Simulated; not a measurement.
**NiO2 under changes of volume**

One of the cells (10.348 Å³/atom); the others are scaled copies at fixed shape and fractional positions:

```xyz
3
Lattice="2.4377 -1.4070 0.0000 2.4377 1.4070 0.0000 -1.6073 0.0000 4.5253" Properties=species:S:1:pos:R:3 pbc="T T T"
Ni    0.0000    0.0000    0.0000
O     0.0413    0.0000    3.4800
O     3.2268    0.0000    1.0453
```

```yaml
Program: an electronic-structure code
Functional: PBEsol
Potentials_or_basis: built-in PAW
Cutoff: "420 eV (not typed: the program's choice for these potentials)"
k_mesh: 11 × 11 × 6
Occupations: fermi-dirac, width 0.05 eV
Spin: collinear spin, ferromagnetic start
Starting_moments: "[1.0, 0.0, 0.0] μB"
```

```csv
volume (Å³/atom),energy over the lowest point (meV/atom),pressure (GPa),gap on the mesh (eV),largest force (eV/Å)
9.727,0.00,-7.2,0.73,1.512
9.934,11.89,-11.0,0.71,1.731
10.141,28.36,-14.4,0.69,1.933
10.348,48.90,-17.4,0.67,2.117
10.555,?,?,?,?
10.762,100.37,-22.3,0.64,2.438
10.969,130.50,-24.3,0.63,2.577
```

Q: What does the run at 10.555 Å³/atom give?

A: Energy over the lowest point 73.09 meV/atom; pressure -20.0 GPa; gap on the mesh 0.66 eV; largest force 2.285 eV/Å.

Worked out: A Birch-Murnaghan fit of order 3 (a polynomial in V^(-2/3)) to the other rows has no minimum within the range. It gives 73.04 meV/atom at 10.555 Å³/atom, against the run's 73.09, and -dE/dV = -20.0 GPa, against -20.0. A straight line through the other rows of the gap, of slope -0.843 eV per unit of ln V, gives 0.66 eV, against the run's 0.66.

Energies are extrapolated to zero smearing.

Caveats: odd divisions of the mesh miss points on the zone boundary, where band edges often lie, so the gap on the mesh can be too wide; the PAW data sets come from PBE, with cores solved anew for the run's functional, which leaves a small shift of forces and pressure; forces of over 1 eV/Å show positions far from the minimum, so gaps and moduli don't describe the material at rest; the starting moments weren't kept.

A mesh can miss the band edges.

Timing: 7 timed runs behind this (PBEsol single point; inputs of 3 atoms) needed 14 to 20 s of wall time each (median 17 s), on one thread of Intel Xeon at 2.3 GHz. Launch command: `dft run input.yaml --threads 1 --pin off --max-ram 3584MiB --backend cpu --events-out ev --progress --plain --runs-dir out`. The hosts were shared with other jobs. The program was a development build.
